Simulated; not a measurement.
Si3N4 (I-43d) from a database structure at its r2SCAN geometry, run at 2 levels of theory. No spin polarisation and no zero-point or thermal motion.

The r2SCAN input:
```yaml
crystal:
  lattice:
    - [-3.2213760741, 3.2213760741, 3.2213760741]
    - [3.2213760741, -3.2213760741, 3.2213760741]
    - [3.2213760741, 3.2213760741, -3.2213760741]
  atoms:
    - { symbol: Si, position: [0.375, 0.25, 0.625] }
    - { symbol: Si, position: [0.625, 0.375, 0.25] }
    - { symbol: Si, position: [0.875, 0.125, 0.75] }
    - { symbol: Si, position: [0.25, 0.625, 0.375] }
    - { symbol: Si, position: [0.75, 0.875, 0.125] }
    - { symbol: Si, position: [0.125, 0.75, 0.875] }
    - { symbol: "N", position: [0.5, 0.0, 0.0625071014] }
    - { symbol: "N", position: [0.5625071014, 0.5, 0.0] }
    - { symbol: "N", position: [0.9374928986, 0.9374928986, 0.9374928986] }
    - { symbol: "N", position: [0.0, 0.5625071014, 0.5] }
    - { symbol: "N", position: [0.4374928986, 0.4374928986, 0.4374928986] }
    - { symbol: "N", position: [0.0, 0.0625071014, 0.5] }
    - { symbol: "N", position: [0.5, 0.0, 0.5625071014] }
    - { symbol: "N", position: [0.0625071014, 0.5, 0.0] }
kpoints:
  mp_grid: { grid: [6, 6, 6] }
  band_path:
    path:
      - [0.0, 0.0, 0.0]
      - [0.5, -0.5, 0.5]
      - [0.0, 0.0, 0.5]
      - [0.25, 0.25, 0.25]
      - [-0.005208, 0.333333, 0.333333]
      - [0.145833, 0.145833, -0.145833]
      - [0.0, 0.0, 0.2]
    npoints: 1
hamiltonian:
  xc: r2scan
scf:
  occupations: { method: fixed }
  n_extra_bands: 7
output:
  forces: true
  stress: true
  eigenvalues: true
  write_density: true
  write_potential: true
  elf: true
  volumetric_format: npy
```

Main results, then, where recorded, the levels near the gap in eV from the Fermi energy (columns number the bands from 0), one row a point of the path (Γ, H, N, P, P–H (0.34), Γ–H (0.29), N–Γ (0.60)):
```
Crystal: 14 atoms, lattice volume = 133.716 Å³
Symmetry: 24 space group operations
Space group: I-43d (ITA 220)
```
```
Basis set: ecut = 500 eV, 3367 PW (Γ)
k-points: 16 of 216 (time reversal used)
SCF converged after 7 iterations
Free energy (F): -6929.458454 eV
Fermi energy:    9.288311 eV
--- Forces (eV/Å), atoms counted from 1 ---
  atom   1  Si      0.00000      0.00000      0.00000
  atom   2  Si      0.00000      0.00000      0.00000
  atom   3  Si      0.00000      0.00000      0.00000
  atom   4  Si      0.00000      0.00000      0.00000
  atom   5  Si      0.00000      0.00000      0.00000
  atom   6  Si      0.00000      0.00000      0.00000
  atom   7  N       0.00031      0.00031    -0.00031
  atom   8  N     -0.00031      0.00031      0.00031
  atom   9  N     -0.00031    -0.00031    -0.00031
  atom  10  N       0.00031    -0.00031      0.00031
  atom  11  N     -0.00031    -0.00031    -0.00031
  atom  12  N       0.00031    -0.00031      0.00031
  atom  13  N       0.00031      0.00031    -0.00031
  atom  14  N     -0.00031      0.00031      0.00031
--- Stress (GPa, compression-positive) ---
        0.004169       0.000000       0.000000
        0.000000       0.004169       0.000000
        0.000000       0.000000       0.004169
  P = ⅓ Tr σ = 0.0042 GPa (0.042 kbar)
```
```tsv
band_28	band_29	band_30	band_31	band_32	band_33	band_34
-0.160	-0.160	-0.160	-0.080	5.279	5.279	5.396
-1.977	-1.977	-1.249	-1.249	6.115	6.115	6.115
-1.311	-1.311	-0.016	-0.016	5.649	5.649	6.745
-0.564	-0.564	-0.564	-0.564	6.474	6.474	7.414
-0.984	-0.973	-0.765	0.000	5.862	5.868	7.111
-0.599	-0.390	-0.224	-0.224	4.737	4.860	5.793
-0.676	-0.426	-0.113	-0.105	4.812	4.967	5.709
```

With r2SCAN the valence top lies at P–H (0.34 of the way from P) and the conduction bottom at Γ–H (0.29 of the way from Γ), 4.74 eV higher; the smallest vertical gap, at N–Γ (0.60 of the way from N), is 4.92 eV.

Problem. In the first input these blocks are replaced (the band path and keys that only write files left aside):
```yaml
kpoints:
  mp_grid: { grid: [4, 4, 4] }
hamiltonian:
  xc: hse06
```
What comes out?

Solution.
```
Basis set: ecut = 420 eV, 2587 PW (Γ)
k-points: 8 of 64 (time reversal used)
Exchange kernel: α = 0.2500, screened, ω = 0.2079 Å⁻¹, Wigner–Seitz truncation, v(0) = 1046.3346 eV·Å³, q-mesh 4×4×4
hybrid outer 1: dexx = +2.605e-2 eV, tail = 3.19e-5 eV
hybrid outer 2: dexx = +4.272e-7 eV, tail = 1.15e-8 eV, Δε = 1.51e-3 eV, ΔF = 4.92e-4 eV/Å
hybrid SCF converged: 2 outer / 11 inner (+2 warm-up)
Free energy (F): -6903.681239 eV
Fermi energy:    8.569264 eV
--- Forces (eV/Å), atoms counted from 1 ---
  atom   1  Si      0.00000      0.00000      0.00000
  atom   2  Si      0.00000      0.00000      0.00000
  atom   3  Si      0.00000      0.00000      0.00000
  atom   4  Si      0.00000      0.00000      0.00000
  atom   5  Si      0.00000      0.00000      0.00000
  atom   6  Si      0.00000      0.00000      0.00000
  atom   7  N     -0.00300    -0.00300      0.00300
  atom   8  N       0.00300    -0.00300    -0.00300
  atom   9  N       0.00300      0.00300      0.00300
  atom  10  N     -0.00300      0.00300    -0.00300
  atom  11  N       0.00300      0.00300      0.00300
  atom  12  N     -0.00300      0.00300    -0.00300
  atom  13  N     -0.00300    -0.00300      0.00300
  atom  14  N       0.00300    -0.00300    -0.00300
--- Stress (GPa, compression-positive) ---
       -1.051677       0.000000       0.000000
        0.000000      -1.051677       0.000000
        0.000000       0.000000      -1.051677
  P = ⅓ Tr σ = -1.0517 GPa (-10.517 kbar)
```
```tsv
band_28	band_29	band_30	band_31	band_32	band_33	band_34
-0.143	-0.143	-0.143	-0.077	6.085	6.085	6.259
-2.052	-2.052	-1.308	-1.308	6.947	6.947	6.947
-1.344	-1.344	0.000	0.000	6.471	6.471	7.650
-0.575	-0.575	-0.575	-0.575	7.322	7.322	8.287
-1.014	-1.003	-0.784	0.017	6.691	6.697	7.979
-0.608	-0.403	-0.210	-0.210	5.554	5.655	6.661
-0.687	-0.433	-0.095	-0.092	5.627	5.771	6.576
```
The HSE06 gap is indirect, 5.52 eV (P–H (0.34 of the way from P) to Γ–H (0.50 of the way from Γ)), below the direct gap of 5.72 eV at N–Γ (0.60 of the way from N). The mean pressure is -1.1 GPa (compression positive), so HSE06 would shrink the cell's volume. (The program warns that its thresholds are loose for a hybrid's stress.)

Small level splittings and stresses of the hybrids carry the error of their coarser meshes.

Totals of different functionals can't be compared.

Timing: 5 timed runs behind this (inputs of 14 atoms) took 3.8 to 43 s of wall time each (median 7.3 s), on one NVIDIA H100 GPU, with 2 threads of AMD EPYC 7R13 (Zen 3). For example: r2SCAN single point, 3.8 s; r2SCAN relaxation, 11 s; HSE06 single point, 43 s. Each time covers all that its run computed. The hosts were shared, and the program was a development build.
